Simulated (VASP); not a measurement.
# InGaAs2 (R3m) in VASP: single point with PBEsol

Aim: the single point of InGaAs2 with PBEsol.

All numbers are computed with VASP 6.6.1; they aren't measurements. Logs are shortened: lines on timing, memory, paths and dates and some standing lists are left out, and cuts for length are marked.

### 1 The crystal as given

Symmetry: R3m, No. 160, trigonal system. Conventional cell: a = 4.153 Å, b = 4.153 Å, c = 20.424 Å, α = 90.00°, β = 90.00°, γ = 120.00°. Around In (site symmetry 3m) lie 4 As at 2.59 to 2.63 Å. Ga (site symmetry 3m) has 4 As at 2.45 to 2.51 Å as nearest neighbours. As (site symmetry 3m) has 1 Ga at 2.45 Å and 3 In at 2.59 Å as nearest neighbours. As (site symmetry 3m) is surrounded by 3 Ga at 2.51 Å and 1 In at 2.63 Å.

The cell comes from a database or a generator and needn't be the stable form of this composition.

### 2 Single point, PBEsol

File INCAR:

```
SYSTEM = InGaAs2
PREC     = Accurate       ! precision mode
ENCUT    = 520            ! plane-wave cutoff, eV
EDIFF    = 1E-6           ! SCF threshold, eV
ISMEAR   = 0              ! smearing method
SIGMA    = 0.1            ! smearing width, eV
LREAL    = .False.        ! projectors in reciprocal space
LASPH    = .True.         ! aspherical terms in the spheres
NELM     = 100            ! most SCF steps
ALGO     = Fast           ! electronic algorithm
ISIF     = 2              ! what is computed and relaxed
LWAVE    = .False.        ! write WAVECAR
LCHARG   = .False.        ! write CHGCAR
GGA      = PS             ! functional
NBANDS   = 26             ! bands
```

File KPOINTS:

```
Automatic mesh
0
Gamma
  12 12 12
  0 0 0
```

File POSCAR:

```
InGaAs2
1.0
    2.0764705983      1.1988508589      6.8079977494
   -2.0764705983      1.1988508589      6.8079977494
    0.0000000000     -2.3977017177      6.8079977494
In Ga As
1 1 2
Direct
    0.6243514535      0.6243514535      0.6243514535
    0.1249906134      0.1249906134      0.1249906134
    0.0052661578      0.0052661578      0.0052661578
    0.4953927753      0.4953927753      0.4953927753
```

Potentials or basis: VASP PAW PBE potentials, release 64 (In_d, Ga_d, As).

Launch:

```sh
> cat potpaw_PBE.64/In_d/POTCAR potpaw_PBE.64/Ga_d/POTCAR potpaw_PBE.64/As/POTCAR > POTCAR
> mpirun -np 1 vasp_std > vasp.out
```

OUTCAR:

```text
SYSTEM = InGaAs2
   PREC = Accurate
   ENCUT = 520
   EDIFF = 1E-6
   ISMEAR = 0
   LREAL = .False.
   LASPH = .True.
   NELM = 100
   ISIF = 2
   GGA = PS

 ion  position               nearest neighbor table
   1  0.624  0.624  0.624-   3 2.59   3 2.59   3 2.59   4 2.63
   2  0.125  0.125  0.125-   3 2.45   4 2.51   4 2.51   4 2.51
   3  0.005  0.005  0.005-   2 2.45   1 2.59   1 2.59   1 2.59
   4  0.495  0.495  0.495-   2 2.51   2 2.51   2 2.51   1 2.63

  LATTYP: Found a trigonal (rhomboedric) cell.
 ALAT       =     7.2178810522
 COS(alpha) =     0.8344755604

  Lattice vectors:

 A1 = (   2.0764705983,   1.1988508589,   6.8079977494)
 A2 = (  -2.0764705983,   1.1988508589,   6.8079977494)
 A3 = (   0.0000000000,  -2.3977017177,   6.8079977494)

Analysis of symmetry for initial positions (statically):
=====================================================================
 Subroutine PRICEL returns:
 Original cell was already a primitive cell.

 Routine SETGRP: Setting up the symmetry group for a
 trigonal (rhombohedral) supercell.

 Subroutine GETGRP returns: Found  6 space group operations
 (whereof  6 operations were pure point group operations)
 out of a pool of 12 trial point group operations.

The static configuration has the point symmetry C_3v.

Analysis of symmetry for dynamics (positions and initial velocities):
=====================================================================
 Subroutine PRICEL returns:
 Original cell was already a primitive cell.

 Routine SETGRP: Setting up the symmetry group for a
 trigonal (rhombohedral) supercell.

 Subroutine GETGRP returns: Found  6 space group operations
 (whereof  6 operations were pure point group operations)
 out of a pool of 12 trial point group operations.

The dynamic configuration has the point symmetry C_3v.

 Subroutine INISYM returns: Found  6 space group operations
 (whereof  6 operations are pure point group operations),
 and found     1 'primitive' translations

----------------------------------------------------------------------------------------

                                     Primitive cell

  volume of cell :     101.6861

  direct lattice vectors                    reciprocal lattice vectors
     2.076470598  1.198850859  6.807997749     0.240793200  0.139022019  0.048962022
    -2.076470598  1.198850859  6.807997749    -0.240793200  0.139022019  0.048962022
     0.000000000 -2.397701718  6.807997749     0.000000000 -0.278044038  0.048962022

  length of vectors
     7.217881052  7.217881052  7.217881052     0.282322097  0.282322097  0.282322097

  position of ions in fractional coordinates (direct lattice)
     0.624351453  0.624351453  0.624351453
     0.124990613  0.124990613  0.124990613
     0.005266158  0.005266158  0.005266158
     0.495392775  0.495392775  0.495392775

  ion indices of the primitive-cell ions
   primitive index   ion index
                 1           1
                 2           2
                 3           3
                 4           4

----------------------------------------------------------------------------------------

 KPOINTS: Automatic mesh

Automatic generation of k-mesh.
 Grid dimensions read from file:
 generate k-points for:   12   12   12

 Generating k-lattice:

  Cartesian coordinates                     Fractional coordinates (reciprocal lattice)
     0.020066100  0.011585168  0.004080168     0.083333333  0.000000000  0.000000000
    -0.020066100  0.011585168  0.004080168     0.000000000  0.083333333  0.000000000
     0.000000000 -0.023170336  0.004080168     0.000000000  0.000000000  0.083333333

  Length of vectors
     0.023526841  0.023526841  0.023526841

  Shift w.r.t. Gamma in fractional coordinates (k-lattice)
     0.000000000  0.000000000  0.000000000

 Subroutine IBZKPT returns following result:
 ===========================================

 Found    189 irreducible k-points:

 Following reciprocal coordinates:
            Coordinates               Weight
  0.000000  0.000000  0.000000      1.000000
  0.083333 -0.000000  0.000000      6.000000
  0.166667  0.000000  0.000000      6.000000
  0.250000 -0.000000  0.000000      6.000000
  0.333333  0.000000  0.000000      6.000000
  0.416667  0.000000  0.000000      6.000000
[... 16 lines left out ...]
  0.500000  0.166667  0.000000     12.000000
 -0.416667  0.166667 -0.000000     12.000000
 [... further k-points ...]
   k-points           NKPTS =    189   k-points in BZ     NKDIM =    189   number of bands    NBANDS=     26
   number of dos      NEDOS =    301   number of ions     NIONS =      4
   total plane-waves  NPLWV = 157464
   dimension x,y,z NGX =    54 NGY =   54 NGZ =   54
   dimension x,y,z NGXF=   108 NGYF=  108 NGZF=  108
   ions per type =               1   1   2
   NGX,Y,Z   is equivalent  to a cutoff of  12.44, 12.44, 12.44 a.u.
   NGXF,Y,Z  is equivalent  to a cutoff of  24.88, 24.88, 24.88 a.u.
 SYSTEM =  InGaAs2
   PREC   = accura    normal or accurate (medium, high low for compatibility)
   ISTART =      0    job   : 0-new  1-cont  2-samecut
   ICHARG =      2    charge: 1-file 2-atom 10-const
   ISPIN  =      1    spin polarized calculation?
   LNONCOLLINEAR =      F non collinear calculations
   LSORBIT =      F    spin-orbit coupling
   LASPH  =      T    aspherical Exc in radial PAW
   ENCUT  =  520.0 eV  38.22 Ry    6.18 a.u.  13.42 13.42 13.42*2*pi/ulx,y,z
   NELM   =    100;   NELMIN=  2; NELMDL= -5     # of ELM steps
   EDIFF  = 0.1E-05   stopping-criterion for ELM
   LREAL  =      F    real-space projection
   EDIFFG = 0.1E-04   stopping-criterion for IOM
   NSW    =      0    number of steps for IOM
   IBRION =     -1    ionic relax: 0-MD 1-quasi-New 2-CG
   NFREE  =      0    steps in history (QN), initial steepest desc. (CG)
   ISIF   =      2    stress and relaxation
   ISYM   =      2    0-nonsym 1-usesym 2-fastsym
   POTIM  = 0.5000    time-step for ionic-motion
   TEBEG  =    0.0;   TEEND  =   0.0 temperature during run
   PSTRESS=    0.0 pullay stress
   NELECT =      36.0000    total number of electrons
   NUPDOWN=      -1.0000    fix difference up-down
   EMIN   =  10.00;   EMAX   =-10.00  energy-range for DOS
   EFERMI =   0.00;   METHOD = LEGACY
   ISMEAR =     0;   SIGMA  =   0.10  broadening in eV -4-tet -1-fermi 0-gaus
   EFERMI_NEDOS =   21; number of points for ismear=-14 and -15
   IALGO  =     68    algorithm
   IMIX   =      4    mixing-type and parameters
     AMIX     =   0.40;   BMIX     =  1.00
     AMIX_MAG =   1.60;   BMIX_MAG =  1.00
  volume/ion in A,a.u.               =      25.42       171.55
  Fermi-wavevector in a.u.,A,eV,Ry     =   1.158124  2.188537 18.248836  1.341252
  Thomas-Fermi vector in A             =   2.294729
   LORBIT       =      0    0 simple, 1 ext, 2 COOP (PROOUT), +10 PAW based schemes
   GGA     = PS    functional components
   LHFCALC =     F    Hartree Fock is set to
   AEXX    =    0.0000 exact exchange contribution
   IVDW    =     0    specifies the selected vdW correction
   LEPSILON=     F    determine dielectric tensor
   LRPA    =     F    only Hartree local field effects (RPA)
 non-spin polarized calculation
 RMM-DIIS sequential band-by-band and
 Gauss-broadening in eV      SIGMA  =   0.10
  energy-cutoff  :      520.00
  volume of cell :      101.69
 maximum number of plane-waves:      2768
 NGX is ok and might be reduce to    54
   NGX = 27   NGY = 27   NGZ = 27

 number of electron      35.9999995 magnetization

 Free energy of the ion-electron system (eV)
  ---------------------------------------------------
  ext. energy  EPLUGINS =         0.00000000
  ---------------------------------------------------
  free energy    TOTEN  =       -17.46622301 eV

  energy without entropy =      -17.46600599  energy(sigma->0) =      -17.46611450

 E-fermi :   4.1589     XC(G=0):  -9.4595

 val. band max:        4.0996572439   @ k =   0.0000   0.0000   0.0000
 cond. band min:       4.2425326181   @ k =   0.0833   0.0833   0.0833
 fundamental gap:      0.1428753742
 Fermi energy:         4.1588607679

 k-point     1 :       0.0000    0.0000    0.0000
  band No.  band energies     occupation
      1     -10.8529      2.00000
      2     -10.7959      2.00000
      3     -10.7959      2.00000
      4     -10.7427      2.00000
      5     -10.7427      2.00000
      6     -10.3236      2.00000
[... 18 lines left out ...]
     25       8.7246      0.00000
     26      11.1119      0.00000

 k-point     2 :       0.0833   -0.0000    0.0000
  band No.  band energies     occupation
      1     -10.8526      2.00000
      2     -10.7981      2.00000
      3     -10.7944      2.00000
      4     -10.7434      2.00000
      5     -10.7426      2.00000
      6     -10.3256      2.00000
[... 18 lines left out ...]
     25       8.9411      0.00000
     26      11.3743      0.00000

 k-point     3 :       0.1667    0.0000    0.0000
  band No.  band energies     occupation
      1     -10.8521      2.00000
      2     -10.8039      2.00000
      3     -10.7905      2.00000
      4     -10.7451      2.00000
      5     -10.7422      2.00000
      6     -10.3369      2.00000
[... 18 lines left out ...]
     25       9.5133      0.00000
     26      11.5244      0.00000

 k-point     4 :       0.2500   -0.0000    0.0000
  band No.  band energies     occupation
      1     -10.8528      2.00000
      2     -10.8104      2.00000
      3     -10.7855      2.00000
      4     -10.7474      2.00000
      5     -10.7413      2.00000
      6     -10.3604      2.00000
[... 18 lines left out ...]
     25      10.2729      0.00000
     26      10.8231      0.00000
[... 496 lines left out ...]
      1     -10.8544      2.00000
      2     -10.8180      2.00000
      3     -10.7805      2.00000
      4     -10.7489      2.00000
      5     -10.7412      2.00000
      6     -10.3878      2.00000
[... 18 lines left out ...]
     25      10.3291      0.00000
     26      11.4536      0.00000

 k-point    23 :       0.5000    0.1667    0.0000
  band No.  band energies     occupation
      1     -10.8561      2.00000
      2     -10.8204      2.00000
      3     -10.7785      2.00000
      4     -10.7497      2.00000
      5     -10.7408      2.00000
      6     -10.4012      2.00000
[... 18 lines left out ...]
     25      10.9099      0.00000
     26      11.6852      0.00000

 k-point    24 :      -0.4167    0.1667   -0.0000
  band No.  band energies     occupation
      1     -10.8569      2.00000
      2     -10.8210      2.00000
      3     -10.7779      2.00000
      4     -10.7499      2.00000
      5     -10.7405      2.00000
      6     -10.4059      2.00000
[... 18 lines left out ...]
     25      11.1097      0.00000
     26      12.0949      0.00000

 [... further k-points ...]

------------------------ aborting loop because EDIFF is reached ----------------------------------------

  FORCE on cell =-STRESS in cart. coord.  units (eV):
  Direction    XX          YY          ZZ          XY          YZ          ZX
  --------------------------------------------------------------------------------------
  -------------------------------------------------------------------------------------
  Total        0.0890262      0.0890262      0.0869629      0.0000000      0.0000000      0.0000000
  in kB        1.4027062      1.4027062      1.3701971      0.0000000      0.0000000      0.0000000
  external PRESSURE =       1.3918698 kB  Pullay stress =       0.0000000 kB

 VOLUME and BASIS-vectors are now :
 -----------------------------------------------------------------------------
  energy-cutoff  :      520.00
  volume of cell :      101.69
      direct lattice vectors                 reciprocal lattice vectors
     2.076470598  1.198850859  6.807997749     0.240793200  0.139022019  0.048962022
    -2.076470598  1.198850859  6.807997749    -0.240793200  0.139022019  0.048962022
     0.000000000 -2.397701718  6.807997749     0.000000000 -0.278044038  0.048962022

 POSITION                                       TOTAL-FORCE (eV/Angst)
 -----------------------------------------------------------------------------------
      0.00000      0.00000     12.75175         0.000000     -0.000000     -0.006346
      0.00000      0.00000      2.55281         0.000000      0.000000      0.006390
      0.00000      0.00000      0.10756         0.000000      0.000000      0.001092
      0.00000      0.00000     10.11790         0.000000     -0.000000     -0.001136
 -----------------------------------------------------------------------------------
    total drift:                               -0.000000     -0.000000     -0.000301

  FREE ENERGIE OF THE ION-ELECTRON SYSTEM (eV)
  ---------------------------------------------------
  free  energy   TOTEN  =       -17.4662230056 eV

  energy  without entropy=      -17.4660059861  energy(sigma->0) =      -17.46611450
```

It took 19 min on 1 thread of Intel Xeon Platinum 8559C (Emerald Rapids), shared host; peak memory 0.78 GiB.

What came out:

```yaml
Free_energy: -17.4662 eV
Pressure: 0.1 GPa
Largest_force: 0.006 eV/Å
Band_gap_on_the_k_mesh: none (metal or under the smearing width)
```

Forces on the atoms (eV/Å):
```
In   0.000  0.000 -0.006
Ga   0.000  0.000  0.006
As   0.000  0.000  0.001
As   0.000  0.000 -0.001
```

Levels at points of the mesh, in eV from the Fermi level:
```tsv
k point	band 14	band 15	band 16	band 17	band 18	band 19	band 20	band 21	band 22	band 23
(0.00, 0.00, 0.00)	-1.28	-1.28	-0.50	-0.19	-0.06	-0.06	0.93	3.54	3.54	3.61
(0.50, 0.00, 0.00)	-5.64	-3.19	-3.08	-2.27	-1.74	1.60	2.43	4.07	4.27	5.40
(0.50, 0.50, 0.00)	-6.07	-2.66	-2.64	-1.23	-1.12	0.61	1.27	1.65	4.41	4.49
(0.50, 0.50, 0.50)	-3.96	-1.06	-1.06	-0.47	-0.47	0.48	1.69	4.06	4.06	4.56
```

Caveat: the PAW data sets were made with another functional, which shifts forces and pressure a little.
